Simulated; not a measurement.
**How much do the gradients of WO3 depend on the method?**

Cell: a measured structure from the Crystallography Open Database (COD), its atoms then relaxed with PBE in this cell.

```
W O
1.0
     7.29800    0.00000    0.00000
    -3.64900    6.32025    0.00000
     0.00000    0.00000    3.89900
W O
3 9
Direct
  0.50000 0.00000 0.00000
  0.50000 0.50000 0.00000
  0.00000 0.50000 0.00000
  0.50000 0.00000 0.50000
  0.50000 0.50000 0.50000
  0.00000 0.50000 0.50000
  0.21157 0.42313 0.00000
  0.78843 0.21157 0.00000
  0.57687 0.78843 0.00000
  0.78843 0.57687 0.00000
  0.21157 0.78843 0.00000
  0.42313 0.21157 0.00000
```

Sites (sets of like atoms) are named by element and the number of their first atom in this list.

First run. The numbers come from a DFT calculation (PBE, plane waves and PAW, scalar-relativistic, 420 eV cutoff, Γ-centred 4×4×6 k-points, Fermi–Dirac smearing 0.02 eV).

```tsv
site	atom	V_zz (10²¹ V/m²)	η
W	1	18.84	0.51
O4	4	4.43	0.02
O7	7	2.00	0.14
```

Second run. The same atoms and settings, except that the functional is r2SCAN and the cutoff is 500 eV.

(1) Given the first result, estimate the second.

Results:

(1) 

```csv
site,atom,V_zz,η,change of V_zz
W,1,19.04,0.49,+0.20
O4,4,4.76,0.03,+0.33
O7,7,2.28,0.13,+0.28
```

The largest change of V_zz is on O4, from 4.43 to 4.76. In per cent, |V_zz| changes by +1 on W, +7 to +14 on O (all sites that start above 0.5).

Without spin–orbit coupling the gradients at and beside W can be off by some per cent, at some sites by more.
For the first run: At this cell the PBE pressure is 3.0 GPa (principal stresses up to 9 GPa in size), so it isn't the equilibrium cell of PBE.
For the second run: At this cell the r2SCAN pressure is -2.2 GPa (principal stresses up to 14 GPa in size), so it isn't the equilibrium cell of r2SCAN. The entry's cell may itself be off.

Run times: of two timed runs behind this (inputs of 12 atoms), the shorter took 18 s of wall time and the longer 25 s, on one thread of Arm Neoverse V2. Launch command: `dft run input.yaml --threads 1 --pin off --max-ram 2560MiB --backend cpu --events-out ev --progress --plain --runs-dir out`. The hosts were shared with other jobs. The program was a development build.
